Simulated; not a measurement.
Input and command of a plane-wave DFT calculation:

```yaml
crystal:
  lattice:
    - [4.4959999067, 0.0, 0.0]
    - [-2.2479999534, 3.8936501346, 0.0]
    - [0.0, 0.0, 8.828]
  atoms:
    - { symbol: Ba, position: [0.0, 0.0, 0.0] }
    - { symbol: Ba, position: [0.0, 0.0, 0.5] }
    - { symbol: Ag, position: [0.3333333333, 0.6666666667, 0.75] }
    - { symbol: Ag, position: [0.6666666667, 0.3333333333, 0.25] }
    - { symbol: P, position: [0.3333333333, 0.6666666667, 0.25] }
    - { symbol: P, position: [0.6666666667, 0.3333333333, 0.75] }
basis:
  ecutwfc: 420
kpoints:
  mp_grid: { grid: [12, 12, 4] }
hamiltonian:
  xc: pbe
scf:
  occupations: { method: gaussian, width: 0.01 }
output:
  forces: true
  stress: true
  eigenvalues: true
  write_density: true
  write_potential: true
  elf: true
  volumetric_format: npy
relax:
  adjacent_minimum: "off"
  f_tol: 0.005
  max_steps: 80
  cell: { stress_tol: 0.05 }
```

```bash
dft run input.yaml --threads 2 --pin off --max-ram 5120MiB --backend cpu --events-out ev --progress --plain --runs-dir out
```

Processor: Arm Neoverse V2, 2 threads, on a host shared with other jobs.

Task: Estimate time, memory and problem size.

Result: About 56 s on 2 threads of Arm Neoverse V2, with other jobs on the host, peak memory 0.62 GiB. It solves 41 bands at 57 k points (the mesh reduced by the symmetry that the task leaves, which can be less than the crystal's) with about 3073 plane waves (on the last cell), in 23 SCF iterations over 4 ionic steps.
